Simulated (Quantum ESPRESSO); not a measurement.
The system is Ag.

```
CELL_PARAMETERS angstrom
0.00000 2.04275 2.04275
2.04275 0.00000 2.04275
2.04275 2.04275 0.00000
ATOMIC_POSITIONS crystal
Ag 0.00000 0.00000 0.00000
```

Program: Quantum ESPRESSO 7.5. Alike in all runs: no spin polarisation; cell as given; smearing fermi-dirac 0.05 eV. Hardware: 1 thread of Arm Neoverse V2, with other jobs on the host.

Task: Order these runs on this cell by their wall time, lowest first.
A. task single point; level PBE; potentials or basis SG15 PBE 1.2; k mesh 4 × 4 × 4; cutoff (eV) 952; SCF threshold 2e-10 Ry; mesh quality coarse
B. task band structure; level PBE; potentials or basis unnamed-code NC SR PBE; k mesh 11 × 11 × 11; cutoff (eV) 966; SCF threshold 2e-10 Ry; mesh quality not flagged
C. task band structure; level vdW-DF3-opt1; potentials or basis PseudoDojo 0.4.1 SR PBE standard; k mesh 11 × 11 × 11; cutoff (eV) 1116; SCF threshold 2e-10 Ry; mesh quality not flagged
D. task single point; level B3LYP-V1R; potentials or basis SG15 PBE 1.2; k mesh 8 × 8 × 8; cutoff (eV) 952; SCF threshold 1e-07 Ry; q mesh for exact exchange 4 × 4 × 4; cutoff for exact exchange 1904.8 eV; mesh quality coarse

Result: A (1.7 s), B (19 s), C (120 s), D (360 s).

Caveats: some runs use coarse meshes.

Not every run made on this cell is shown here.
